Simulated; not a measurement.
**TlIO$_{3}$: what symmetry allows forces and stress to be**

```yaml
crystal:
  lattice:
    - [3.06909, 1.77194, 2.54675]
    - [-3.06909, 1.77194, 2.54675]
    - [0.00000, -3.54388, 2.54675]
  atoms:
    - { symbol: Tl, position: [0.01996, 0.01996, 0.01996] }
    - { symbol: I, position: [0.51224, 0.51224, 0.51224] }
    - { symbol: O, position: [0.90921, 0.43900, 0.45729] }
    - { symbol: O, position: [0.45729, 0.90921, 0.43900] }
    - { symbol: O, position: [0.43900, 0.45729, 0.90921] }
```

The calculation used an electronic-structure code, DFT PBE, scalar-relativistic, plane waves, PAW.

Cutoff 420 eV; k points 6×6×6 on the computed 5-atom cell (Γ-centred); Gaussian smearing, width 0.02 eV; no spin polarisation.

This distorted cell has space group R3, with 3 operations.

Without a calculation: in which directions can each atom feel a force?

A force must be left unchanged by every operation that keeps its atom in place, so it lies in the space that those operations leave fixed. Atoms that the group maps onto each other feel forces of one size.
```csv
atom,site symmetry,operations at the site,equivalent to atom,allowed force (Cartesian)
Tl1,3.,3,1,"along (0.00, 0.00, 1.00)"
I2,3.,3,2,"along (0.00, 0.00, 1.00)"
O3,1,1,3,any direction
O4,1,1,3,any direction
O5,1,1,3,any direction
```

That leaves 5 independent force components of 15, tied by 1 condition that the forces sum to zero, so 4 remain. A relaxation in this cell that keeps the symmetry moves the atoms in these directions alone.

And the stress tensor?

It must be invariant under the point group, which leaves 2 independent components: yz, xz, xy vanish; xx = yy.

Do the computed values obey this?

Yes. Forces (eV/Å):
```
Tl1  0.000  0.000 -0.337
I2   0.000  0.000 -4.912
O3   1.591  0.922  1.750
O4  -1.594  0.917  1.750
O5   0.003 -1.839  1.750
```

Stress (GPa, compression positive, xx yy zz yz xz xy): 16.88 16.88 14.98 0.00 0.00 0.00. The program imposes the same operations on density, forces and stress, so this confirms the analysis and is no independent test of the calculation.

Spin–orbit coupling is left out, which can shift energies with elements as heavy as these.

The PBE single point behind this (5 atoms in its input) needed 15 s of wall time on one thread (processor not recorded). The program was a development build.
